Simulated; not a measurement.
K2NaRhF6, a database entry at a rescaled volume

```
CELL_PARAMETERS angstrom
0.00000 4.17749 4.17749
4.17749 0.00000 4.17749
4.17749 4.17749 0.00000
ATOMIC_POSITIONS crystal
K 0.25000 0.25000 0.25000
K 0.75000 0.75000 0.75000
F 0.76200 0.23800 0.23800
F 0.23800 0.76200 0.23800
F 0.23800 0.76200 0.76200
F 0.76200 0.23800 0.76200
F 0.23800 0.23800 0.76200
F 0.76200 0.76200 0.23800
Rh 0.00000 0.00000 0.00000
Na 0.50000 0.50000 0.50000
```

Level: PBE, no spin polarisation; 420 eV; 5×5×5 Γ-centred mesh; fermi-dirac occupations (width 0.022 eV); the program, fixed geometry.

- Electronic structure: The gap is 1.99 eV, direct at the points sampled. A semilocal functional usually gives too small a gap.
- Stress: The pressure is 2.5 GPa (compression positive), so with the atoms held at these fractions the cell would first expand.
- Contacts: F–Rh at 1.99 Å: least valence density 0.68 e/Å³ and ELF 0.15 there. F–Na at 2.19 Å: least valence density 0.16 e/Å³ and ELF 0.03 there, a closed-shell (ionic or weak) contact. K–F at 2.96 Å: least valence density 0.06 e/Å³ and ELF 0.02 there, a closed-shell (ionic or weak) contact. These are pseudo-fields; inside the PAW spheres they differ from the all-electron ones.
- Band edges: Within 0.7 eV of the edges, the states project mainly on Rh d (74 %) and F p (25 %) below the gap and on Rh d (65 %) and F p (30 %) above it.

Origin: a database entry at a rescaled volume.

Run time: the run behind this (10 atoms in its input) needed 63 s on one thread (processor not recorded). The program was a development build.
